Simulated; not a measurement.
# Does BaZrO3 in I4/mcm form from BaO and ZrO2?

Plane-wave DFT with scalar-relativistic PAW potentials, cutoff 420 eV, Γ-centred meshes chosen by cell and gap, Gaussian smearing with energies taken to zero width. Every cell was relaxed (cell and atoms) in a run of its own, within the symmetry of its start. Functional: PBEsol.

The ternary relaxed to I4/mcm, 10 atoms in the computed cell, a = 5.897 Å, c = 8.380 Å; sites (symmetry × multiplicity) Ba -42m × 4, Zr 4/m.. × 4, O 422 × 4 + m.2m × 8.

Total energies hold large constants for each element; a whole number of eV per atom of each element is taken off below, which cancels in a balanced reaction.

| compound | lowest structure computed | structures tried | V (Å³/atom) | gap on mesh (eV) | E (eV per formula unit, common shift removed) |
| --- | --- | --- | --- | --- | --- |
| BaZrO3 | I4/mcm | 2 | 14.57 | 3.26 | -16.9995 |
| BaO | Fm-3m | 2 | 20.69 | 1.84 | -5.0888 |
| ZrO2 | P2_1/c | 5 | 11.63 | 3.59 | -10.7722 |

Problem. Balance the reaction and work out its energy at 0 K.

Solution. The balance is BaO + ZrO2 → BaZrO3. ΔE = -1.139 eV per formula unit, -228 meV/atom, and the volume changes by -4.5 %. The ternary lies below these binaries, so it can form from them; whether it is stable also hangs on other ternaries and on other oxidation states, which this balance leaves out. Against the elements it is bound by 3.38 eV/atom, 15 times the size of this reaction energy: most of the binding is already in the binaries, and stability is decided by the small rest. A lower form of a binary that wasn't tried would raise the value, and a lower form of the ternary would lower it.

Spin-orbit coupling is left out, which matters for the bands of heavy elements.

Run times: 6 timed runs behind this took 1.2 s to 1.9 min of wall time each (median 7.3 s), on 1 to 4 threads of various Arm Neoverse and Intel Xeon processors (where recorded). Launch command of the longest: `dft run input.yaml --threads 4 --pin off --max-ram 10240MiB --backend cpu --events-out ev --progress --plain --runs-dir out`. Some hosts were shared, so the times are rough. The program was a development build.
